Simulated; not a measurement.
# Pt12CSO: the effect of pseudo set

Pt12CSO, a slab with vacuum:

```
Pt O C S
1.0
     5.53778    0.00000    0.00000
    -2.76889    4.79586    0.00000
     0.00000    0.00000   25.37048
Pt O C S
12 1 1 1
Direct
  0.33333 0.16667 0.31533
  0.33333 0.66667 0.31533
  0.83333 0.16667 0.31533
  0.83333 0.66667 0.31533
  0.66667 0.33333 0.40444
  0.66667 0.83333 0.40444
  0.16667 0.33333 0.40444
  0.16667 0.83333 0.40444
  0.00000 0.50000 0.49355
  0.00000 0.00000 0.49355
  0.50000 0.50000 0.49355
  0.50000 0.00000 0.49355
  0.50000 0.00000 0.72094
  0.50000 0.00000 0.67216
  0.50000 0.00000 0.60864
```

The cell isn't the ideal one: COS (upright) over a top site of the (1 1 1) slab of Pt, cut from the database cell, not relaxed.

Alike in all runs:

```yaml
Program: an electronic-structure code
Task: band structure
Functional: PBE
k_mesh: 6 × 6 × 1
Occupations: fermi-dirac, width 0.05 eV
Spin: no spin polarisation
```

```tsv
pseudo set	cutoff	largest force (eV/Å)
built-in PAW	420 eV (not typed: the program's choice for these potentials)	5.50
built-in PAW accurate	900 eV	5.52
JTH PAW	1380 eV (not typed: the program's choice for these potentials)	5.42
built-in PAW earlier set	930 eV (not typed: the program's choice for these potentials)	5.50
SPMS NC	1034 eV (not typed: the program's choice for these potentials)	?
```

Problem. What does the run with pseudo set SPMS NC give?

Solution. Largest force 5.63 eV/Å.

The runs don't all hold the same shells in valence.

Time and hardware: 5 timed runs behind this (PBE band structure; inputs of 15 atoms) took 3.8 to 8.1 min of wall time each (median 6.6 min), on 4 threads of Arm Neoverse V2. Launch command: `dft run input.yaml --threads 4 --pin off --max-ram 11264MiB --backend cpu --events-out ev --progress --plain --runs-dir out`. The hosts were shared, so the times are rough. The program was a development build.
